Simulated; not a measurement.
# CsH (Pm-3m): notebook, part 2 of 2

The steps go on from the part before.

### 4 Projected density of states, r2SCAN+D3(BJ), spin-orbit coupling, no magnetisation

Contents of run.py:

```python
import json

import ase.io
import numpy as np

import dft as az

atoms = ase.io.read("CsH.cif")
atoms.info.pop("occupancy", None)

calculation = (
    az.Crystal.from_ase(atoms)
    .calculation()
    .kpoints(7, 7, 7)
    .functional("r2scan", dispersion="d3bj")
    .pseudopotentials(kind="nc_fr", accuracy="standard", xc_functional="pbesol")
    .spin("noncollinear", soc=True)
    .scf(extra_bands=6)
    .occupations(method="fermi_dirac", width=0.1)
    .density_of_states(energy_step=0.05, projected=True, nscf_kmesh=(11, 11, 11))
    .forces()
    .stress()
    .band_table(publish=True)
)
outcome = calculation.run(threads=2, events_out="events.jsonl")

report = outcome.report
for line in open("events.jsonl"):
    event = json.loads(line)
    if event["event"] == "scf_iter":
        d = event["data"]
        print(f"SCF {d['iter']:3d}  HF = {d['harris_foulkes_ev']:.6f} eV  dr2 = {d['dr2_ev']:.2e} eV")
    elif event["event"] in ("relax_step", "md_step"):
        d = event["data"]
        print(f"{event['event']} {d['step']:3d}  E = {d['lagrangian_ev']:.6f} eV")
np.set_printoptions(precision=5, suppress=True, linewidth=110)
print("converged:", report["converged"], "after", report["n_iterations"], "iterations")
print(f"free energy {report['free_energy_ev']:.6f} eV, Fermi level {report['fermi_energy_ev']:.4f} eV")
for key in ("band_edges_ev", "magnetization_mub", "site_moments_mub", "site_moments_nc_mub", "forces_ev_ang",
                "stress_gpa"):
    if report.get(key) is not None:
        print(key, np.array(report[key]), sep="\n")
```

Contents of CsH.cif:

```cif
data_CsH
_cell_length_a 3.81840854
_cell_length_b 3.81840854
_cell_length_c 3.81840854
_cell_angle_alpha 90.00000000
_cell_angle_beta 90.00000000
_cell_angle_gamma 90.00000000
_space_group_name_H-M_alt 'Pm-3m'
_space_group_name_Hall '-P 4 2 3'
_space_group_IT_number 221
loop_
_space_group_symop_operation_xyz
'x,y,z'
'-x,-y,-z'
'-y,x,z'
'y,-x,-z'
'-x,-y,z'
'x,y,-z'
'y,-x,z'
'-y,x,-z'
'x,-y,-z'
'-x,y,z'
'-y,-x,-z'
'y,x,z'
'-x,y,-z'
'x,-y,z'
'y,x,-z'
'-y,-x,z'
'z,x,y'
'-z,-x,-y'
'z,-y,x'
'-z,y,-x'
'z,-x,-y'
'-z,x,y'
'z,y,-x'
'-z,-y,x'
'-z,x,-y'
'z,-x,y'
'-z,-y,-x'
'z,y,x'
'-z,-x,y'
'z,x,-y'
'-z,y,x'
'z,-y,-x'
'y,z,x'
'-y,-z,-x'
'x,z,-y'
'-x,-z,y'
'-y,z,-x'
'y,-z,x'
'-x,z,y'
'x,-z,-y'
'-y,-z,x'
'y,z,-x'
'-x,-z,-y'
'x,z,y'
'y,-z,-x'
'-y,z,x'
'x,-z,y'
'-x,z,-y'
loop_
_atom_site_label
_atom_site_type_symbol
_atom_site_symmetry_multiplicity
_atom_site_Wyckoff_symbol
_atom_site_fract_x
_atom_site_fract_y
_atom_site_fract_z
_atom_site_occupancy
Cs1 Cs 1 a 0.0000000000 0.0000000000 0.0000000000 1
H1 H 1 b 0.5000000000 0.5000000000 0.5000000000 1
```

Potentials or basis: PseudoDojo PBEsol.

Run with:

```
python run.py
```

Wall time 11 s (2 threads of AMD EPYC 9B45 (Zen 5), shared host); peak memory 0.85 GiB.

The run converged. Its results:

- Free energy: -666.1665 eV
- Pressure: -0.7 GPa
- Band gap on the k mesh: 3.50 eV, indirect (least direct gap 3.58 eV)

Levels at points of the mesh, in eV from the valence-band top:
```csv
k point,band 7,band 8,band 9,band 10,band 11,band 12,band 13,band 14
"(0.00, 0.00, 0.00)",-7.42,-7.42,-1.69,-1.69,4.04,4.04,4.04,4.04
```

States per cell in windows of 0.5 eV (zero at the valence-band top; states under -8 eV left out):
```csv
from (eV),total,Cs 5p j=1.5,H 1s j=0.5,Cs 6s j=0.5,Cs 5p j=0.5,Cs 5s j=0.5
-8.0,1.47,1.42,0.00,0.01,0.04,0.00
-7.5,0.48,0.48,0.00,0.00,0.01,0.00
-7.0,0.00,0.00,0.00,0.00,0.00,0.00
-6.5,0.00,0.00,0.00,0.00,0.00,0.00
-6.0,0.00,0.00,0.00,0.00,0.00,0.00
-5.5,0.00,0.00,0.00,0.00,0.00,0.00
-5.0,0.00,0.00,0.00,0.00,0.00,0.00
-4.5,0.00,0.00,0.00,0.00,0.00,0.00
-4.0,0.00,0.00,0.00,0.00,0.00,0.00
-3.5,0.00,0.00,0.00,0.00,0.00,0.00
-3.0,0.00,0.00,0.00,0.00,0.00,0.00
-2.5,0.00,0.00,0.00,0.00,0.00,0.00
-2.0,0.01,0.00,0.00,0.00,0.00,0.00
-1.5,0.10,0.00,0.05,0.04,0.00,0.01
-1.0,1.03,0.03,0.80,0.14,0.01,0.01
-0.5,0.85,0.02,0.73,0.06,0.01,0.00
0.0,0.01,0.00,0.01,0.00,0.00,0.00
0.5,0.00,0.00,0.00,0.00,0.00,0.00
1.0,0.00,0.00,0.00,0.00,0.00,0.00
1.5,0.00,0.00,0.00,0.00,0.00,0.00
2.0,0.00,0.00,0.00,0.00,0.00,0.00
2.5,0.00,0.00,0.00,0.00,0.00,0.00
3.0,0.01,0.00,0.00,0.00,0.00,0.00
3.5,0.25,0.00,0.01,0.08,0.00,0.00
4.0,0.91,0.00,0.03,0.20,0.00,0.00
4.5,1.33,0.00,0.02,0.23,0.00,0.01
5.0,0.91,0.00,0.01,0.10,0.00,0.01
5.5,0.55,0.00,0.01,0.04,0.00,0.00
6.0,1.01,0.00,0.02,0.05,0.00,0.00
6.5,0.84,0.00,0.03,0.08,0.00,0.00
7.0,0.17,0.00,0.02,0.03,0.00,0.00
7.5,0.01,0.00,0.00,0.00,0.00,0.00
```

Caveat: the meta-GGA runs on potentials made for a GGA; odd divisions of the mesh miss points on the zone boundary, where band edges often lie, so the gap on the mesh can be too wide; the potentials were made for another functional, which shifts forces and pressure; the dispersion damping was fitted for another functional or another form of the correction. r2SCAN opens gaps a little over a GGA but as a rule still falls short of measured ones.

### 5 Overview

```tsv
task	level	potentials or basis	spin	cutoff (eV)	smearing	driver	broadening	gap on the mesh (eV)
optical spectrum	BLYP	built-in PAW earlier set	off	800	methfessel-paxton 0.05 eV	chain	0.05 eV	3.24
optical spectrum	BLYP	built-in PAW earlier set	off	800	methfessel-paxton 0.05 eV	-	0.05 eV	3.24
projected density of states	r2SCAN+D3(BJ)	PseudoDojo PBEsol	SOC, no magnetisation	980	fermi-dirac 0.1 eV	chain	-	3.50
```

Alike in all rows: cell as given; k mesh 7 × 7 × 7.

Caveats: odd divisions of the mesh miss points on the zone boundary, where band edges often lie, so the gap on the mesh can be too wide; the potentials were made for another functional, which shifts forces and pressure (some runs); spectra need much finer meshes, so this one isn't converged (some runs); independent-particle spectra lack excitons (some runs); spin-orbit coupling is left out, which moves the levels of the heavy elements (some runs); the PAW data sets come from PBE, with cores solved anew for the run's functional, which leaves a small shift of forces and pressure (some runs); the meta-GGA runs on potentials made for a GGA (some runs).

Absolute energies hang on the potentials; compare differences alone.
